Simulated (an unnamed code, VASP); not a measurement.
Two plane-wave programs on Li2S

Contents of INCAR:

```
PREC     = Accurate       # precision mode
ENCUT    = 520            # plane-wave cutoff, eV
EDIFF    = 1E-7           # SCF threshold, eV
ISMEAR   = 0              # smearing method
SIGMA    = 0.05           # smearing width, eV
LREAL    = False          # projectors in reciprocal space
LASPH    = True           # aspherical terms in the spheres
NELM     = 80             # most SCF steps
ALGO     = Normal         # electronic algorithm
ISIF     = 2              # what is computed and relaxed
LWAVE    = False          # write WAVECAR
LCHARG   = False          # write CHGCAR
GGA      = PS             # functional
NBANDS   = 13             # bands
```

Contents of KPOINTS:

```
regular mesh
0
Gamma
  8 8 8
```

The input POSCAR:

```
Li2S
1.0
    0.0000000000      2.9681600000      3.0823200000
    2.9681600000      0.0000000000      3.0823200000
    2.9681600000      2.9681600000      0.0000000000
Li S
2 1
Direct
    0.2500000000      0.2500000000      0.2500000000
    0.7500000000      0.7500000000      0.7500000000
    0.0000000000      0.0000000000      0.0000000000
```

Input for the unnamed code:

```yaml
crystal:
  lattice:
    - [0.0, 2.96816, 3.08232]
    - [2.96816, 0.0, 3.08232]
    - [2.96816, 2.96816, 0.0]
  atoms:
    - { symbol: Li, position: [0.25, 0.25, 0.25] }
    - { symbol: Li, position: [0.75, 0.75, 0.75] }
    - { symbol: S, position: [0.0, 0.0, 0.0] }
basis:
  ecutwfc: 420
kpoints:
  mp_grid: { grid: [8, 8, 8] }
hamiltonian:
  xc: pbesol
scf:
  occupations: { method: gaussian, width: 0.05 }
output:
  forces: true
  stress: true
  eigenvalues: true
```

Change from the starting cell: strain +0.040 along x and y, +0.080 along z, atoms carried along.

Alike in both runs: task single point; functional PBEsol; k mesh 8 × 8 × 8; occupations gaussian, width 0.05 eV; no spin polarisation.

|  | VASP | unnamed code |
| --- | --- | --- |
| version | VASP 6.6.1 | unnamed code |
| potentials or method | VASP PAW PBE potentials, release 64 (Li_sv, S) | scalar-relativistic, plane waves, PAW |
| plane-wave cutoff (eV) | 520 | 420 |
| valence electrons in the cell | 12 | 12 |

VASP gave:

| Property | Result |
| --- | --- |
| gap on the k mesh at the Fermi level (eV) | 3.21 |
| least direct gap on the mesh (eV) | 3.32 |

Task: Estimate the unnamed code's values.

Result: gap on the k mesh at the Fermi level (eV): 3.21; least direct gap on the mesh (eV): 3.31.

 A k mesh can miss the band edges.
